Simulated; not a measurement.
VO₂: an elastic constant from a strain scan

These are results of an electronic-structure code, DFT PBE+U+D3(BJ), scalar-relativistic, plane waves, PAW, not measurements. The runs took a 420 eV cutoff, a Γ-centred 10×10×6 mesh and Gaussian smearing (0.05 eV). U_eff on d shells: V 3.25 eV. Collinear spins, started from moments 0.9, 0.0, 0.0 μB in atom order; the magnetic state may not be the lowest. Energies are free energies at this smearing, counted from the undisturbed cell; pressure is positive in compression.

Zero of the scan (relaxed at this level; this form isn't the usual structure):

```
CELL_PARAMETERS angstrom
2.47944 -1.52433 0.04145
2.47944 1.52433 0.04145
-1.45348 0.00000 4.41630
ATOMIC_POSITIONS crystal
V 0.00000 0.00000 0.00000
O 0.73478 0.73478 0.21378
O 0.26522 0.26522 0.78622
```

The cell is strained by ε times the Voigt pattern (0, 0, 0, 0, 0, 1) (xx, yy, zz, yz, xz, xy; engineering shear) with fractional coordinates fixed. The cell holds 3 atoms in V0 = 33.57 Å³. The stress column is τ = (1/V0) dE/dε, got from the stress tensor σ (compression positive) at each point as −det(1 + εP) σ : P(1 + εP)⁻¹, with P the pattern as a tensor.

| ε | ΔE (meV/atom) | τ (GPa) |
| --- | --- | --- |
| -0.0875 | 42.665 | -14.017 |
| -0.0750 | 31.333 | -11.994 |
| -0.0625 | 21.720 | -9.977 |
| -0.0500 | 13.885 | -7.971 |
| -0.0250 | 3.473 | -3.979 |
| 0.0000 | 0.000 | 0.000 |
| 0.0250 | 3.473 | 3.979 |
| 0.0500 | 13.885 | 7.971 |
| 0.0625 | 21.720 | 9.977 |
| 0.0750 | 31.333 | 11.994 |
| 0.0875 | 42.665 | 14.017 |
| 0.1000 | ? | ? |

Problem. Which combination of elastic constants does this scan measure, and how large is it?

Solution. For small ε, τ = τ0 + Kε with K = pᵀCp, which for this pattern is C66 in the Cartesian frame shown. The parabola through τ at ε = -0.0250, 0 and 0.0250 has slope K = 159 GPa at zero. The energies per cell, E = NΔE, of the same two points give K = 2[E(ε₊)/ε₊ − E(ε₋)/ε₋]/[(ε₊ − ε₋)V0] = 159 GPa, in agreement. These are clamped-ion values.

Problem. Predict the withheld row at ε = 0.1000 from the harmonic law, and compare.

Solution. ΔE = V0(τ0 ε + Kε²/2)/N = 55.575 meV/atom and τ = 15.92 GPa. The calculation gives 55.787 meV/atom and 16.05 GPa, a miss of 0.4 % of the harmonic energy, so the harmonic law still holds here.

Forces appear on the atoms along this scan, and letting them relax would lower the energy and soften the response.

Timing: 7 of the runs behind this (PBE+U+D3(BJ) single point; inputs of 3 atoms) took 44 to 89 s of wall time each (median 46 s), on one thread of AMD EPYC 9R45 (Zen 5) or Arm Neoverse V2. Launch command: `dft run input.yaml --threads 1 --pin off --max-ram 2560MiB --backend cpu --events-out ev --progress --plain --runs-dir out`. The hosts were shared with other jobs. The program was a development build.
